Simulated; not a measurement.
# ThRu₃B₂

Level of theory: DFT, PBE, scalar-relativistic, no spin polarisation; plane waves to 420 eV with PAW datasets, 6×6×10 k-mesh, Gaussian smearing of 0.05 eV. The datasets are the program's generated set soft_2.

```
CELL_PARAMETERS angstrom
5.54528 0.00000 0.00000
-2.77264 4.80236 0.00000
0.00000 0.00000 3.07412
ATOMIC_POSITIONS crystal
Th 0.00000 0.00000 0.00000
B 0.33333 0.66667 0.00000
B 0.66667 0.33333 0.00000
Ru 0.50000 0.00000 0.50000
Ru 0.50000 0.50000 0.50000
Ru 0.00000 0.50000 0.50000
```

The chain of runs began from a cell as deposited in COD, expanded in volume.

The run above is the reference. The same cell was run again with other input settings; several of them aren't fit for production, so the rows show the settings' effect and aren't properties of the material.

```tsv
keys changed	outcome	ΔE (meV/atom)	P (GPa)	gap on the mesh (eV)	cell moment (μB)	largest force component (eV/Å)	SCF iterations	rough core-seconds	new warnings
none (reference)	converged	0.0	0.0	metal	–	0.000	–	–	–
scf.mixing.algorithm: "msr1"; scf.mixing.beta: 0.7; scf.mixing.ndim: 2; scf.occupations.width: 0.05 → null; scf.occupations.method: "gaussian" → "tetrahedron_uncorrected"	converged	9.4	0.1	metal	–	0.000	9	10	band table not solved further
hamiltonian.dispersion: "d3bj"; basis.xc_grid: 2; scf.initial_density.chi_scale: 0.0	converged	–	-5.9	metal	–	0.000	9	14	–
scf.initial_density.chi_scale: 0.0	converged	0.0	0.0	metal	–	0.000	9	11	–
scf.n_extra_bands: 8	converged	0.0	0.0	metal	–	0.000	6	8	–
```

These changes also left energy (to 0.1 meV/atom), pressure, gap, moment and forces as in the reference: scf.mixing.algorithm: "broyden"; scf.mixing.beta: 0.5; crystal.symmetry: {"detect": false}; scf.initial_density.chi_scale: 0.1 | crystal.symmetry: {"detect": false}.

ΔE is the energy with the smearing extrapolated to zero. It is left out where the change alters the Hamiltonian or the spin treatment. The varied runs start from atomic densities (corrected by the program's trained start where that serves), with the default search for lower states unless a row changes it.

**Question.** What happens with these changes: scf.eigensolver.kind: "davidson"; hamiltonian.pseudopotentials: {"kind": "nc"}?

**Answer.** outcome converged, P (GPa) -0.8, gap on the mesh (eV) metal, largest force component (eV/Å) 0.000, SCF iterations 10, rough core-seconds 16, new warnings cutoff below recommended.

**Question.** What happens with these changes: hamiltonian.hubbard: {"sites": [{"species": "Ru", "l": "d", "u_eff": 6.0}], "double_counting": "amf"}?

**Answer.** outcome converged, P (GPa) 2.9, gap on the mesh (eV) metal, largest force component (eV/Å) 0.000, SCF iterations 11, rough core-seconds 21, new warnings filled band counts differ across k points.

Changing scf.initial_density.chi_scale only steers the path to self-consistency, so the energy stays within 0.5 meV/atom.

Other pseudopotential files need their own cutoff; where it is too low, pressure and moments show the cutoff and not the files.

The pair part of a dispersion correction pulls inward (a three-body part mostly pushes out), and in metals and ionic crystals with large ions it often overbinds.

Of the reference: For elements this heavy, spin–orbit coupling would shift levels and gaps; it isn't included here.

Hardware used for the timed runs behind this: 4 threads of Arm Neoverse V1. The hosts were shared with other jobs. The program was a development build.
